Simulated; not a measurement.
A plane-wave DFT run (scalar-relativistic PAW potentials unless the input names others): input and command.

```yaml
crystal:
  lattice:
    - [4.1734988201, 0.0, 0.0]
    - [0.0, 4.1734988201, 0.0]
    - [0.0, 0.0, 3.9678378647]
  atoms:
    - { symbol: K, position: [0.0, 0.0, 0.0], spin: 2.0 }
    - { symbol: Zn, position: [0.5, 0.5, 0.5] }
    - { symbol: F, position: [0.0, 0.5, 0.5] }
    - { symbol: F, position: [0.5, 0.0, 0.5] }
    - { symbol: F, position: [0.5, 0.5, 0.0] }
basis:
  ecutwfc: 420
kpoints:
  mp_grid: { grid: [6, 6, 6] }
hamiltonian:
  xc: pbesol
scf:
  occupations: { method: gaussian, width: 0.02 }
  max_iter: 80
output:
  forces: true
  eigenvalues: true
  stress: true
```

```bash
dft run input.yaml --threads 1 --pin off --max-ram 2560MiB --backend cpu --events-out ev --progress --plain --runs-dir out
```

Will this input run?

The program refuses it, because of a moment without spin polarisation (crystal.atoms[0].spin: not typed → 2.0). Without that key it is accepted.

Abridged log:
```
Error: inconsistent input (magnetization.spin_polarized): false but per-atom `spin:`, `per_species`, `initial_magnetization`, `magnetic_field`, or `spin_locking` is set
```